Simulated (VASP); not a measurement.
**Al3Cu2: single point with PBE**

Al3Cu2:

```
CELL_PARAMETERS angstrom
4.09195 0.00000 0.00000
-2.04598 3.54373 0.00000
0.00000 0.00000 4.99278
ATOMIC_POSITIONS crystal
Cu 0.66667 0.33333 0.16049
Cu 0.33333 0.66667 0.83951
Al 0.66667 0.33333 0.65007
Al 0.33333 0.66667 0.34993
Al 0.00000 0.00000 0.00000
```

The cell comes from a database or a generator and needn't be the stable form of this composition.

```yaml
Program: VASP 6.6.1
Task: single point
Functional: PBE
Potentials_or_basis: VASP PAW PBE potentials, release 64 (Cu, Al)
Cutoff: 520 eV
k_mesh: 8 × 8 × 6
Occupations: fermi-dirac, width 0.05 eV
Spin: no spin polarisation
```

```yaml
Pressure: 4.0 GPa
Largest_force: 0.102 eV/Å
Band_gap_on_the_k_mesh: none (metal or under the smearing width)
```

Forces on the atoms (eV/Å):
```
Cu   0.000  0.000 -0.004
Cu   0.000  0.000  0.004
Al   0.000  0.000 -0.102
Al   0.000  0.000  0.102
Al   0.000  0.000  0.000
```

Stress tensor (GPa, compression positive):
```
4.11 0.00 0.00
0.00 4.11 0.00
0.00 0.00 3.91
```

Levels at points of the mesh, in eV from the Fermi level:
```csv
k point,band 12,band 13,band 14,band 15,band 16,band 17,band 18,band 19
"(0.00, 0.00, 0.00)",-3.65,-3.59,-0.14,-0.14,1.37,1.37,2.58,2.94
"(0.50, 0.00, 0.00)",-4.06,-3.01,-2.97,-2.53,-0.77,-0.07,0.44,3.02
"(0.00, 0.00, 0.50)",-4.14,1.23,1.23,1.39,1.39,1.84,2.44,2.44
"(0.50, 0.00, 0.50)",-4.17,-4.09,-3.49,-1.72,-0.15,0.80,0.98,5.17
```

It took 43 s on 1 thread of Intel(R) Xeon(R) 6975P-C (Granite Rapids), on a shared host, peak memory 0.22 GiB.
